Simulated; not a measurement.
The system is NbRu.

```
Ru Nb
1.0
     3.18400    0.00000    0.00000
     0.00000    3.18400    0.00000
     0.00000    0.00000    3.18400
Ru Nb
1 1
Cartesian
  1.5920 1.5920 1.5920
  0.0000 0.0000 0.0000
```

| Property | Result |
| --- | --- |
| Program | unnamed code |
| Task | relaxation of cell and atoms |
| Functional | BLYP |
| Potentials or basis | built-in PAW |
| Cutoff | 420 eV (not typed: the program's choice for these potentials) |
| k mesh | 8 × 8 × 8 |
| Occupations | fermi-dirac, width 0.05 eV |
| Spin | no spin polarisation |

At the start: volume 16.14 Å³/atom.

**Question.** How do energy, volume and symmetry change on relaxing?

**Answer.** It ends after 4 steps and the volume is 16.66 Å³/atom (+3.2 %); space group Pm-3m (No. 221, to 0.05 Å).

The path:
```csv
step,energy change (eV),largest force (eV/Å),volume (Å³)
1,0.0000,0.0000,32.28
2,-0.0218,0.0000,33.43
3,-0.0220,0.0000,33.32
4,-0.0223,0.0000,33.32
```

Final structure:
```yaml
crystal:
  lattice:
    - [3.21780, 0.00000, 0.00000]
    - [0.00000, 3.21780, 0.00000]
    - [0.00000, 0.00000, 3.21780]
  atoms:
    - { symbol: Ru, position: [0.50000, 0.50000, 0.50000] }
    - { symbol: Nb, position: [0.00000, 0.00000, 0.00000] }
```

Caveat: the plane-wave basis is chosen anew once the cell has moved, so the energies of steps on either side of that aren't comparable; the PAW data sets come from PBE, with cores solved anew for the run's functional, which leaves a small shift of forces and pressure.

Time and hardware: the BLYP cell relaxation behind this (2 atoms in its input) needed 4.8 s of wall time on 2 threads of Arm Neoverse V1, with a peak memory of 0.31 GiB. Launch command: `dft run input.yaml --threads 2 --pin off --max-ram 5632MiB --backend cpu --events-out ev --progress --plain --runs-dir out`. The host was shared with other jobs. The program was a development build.
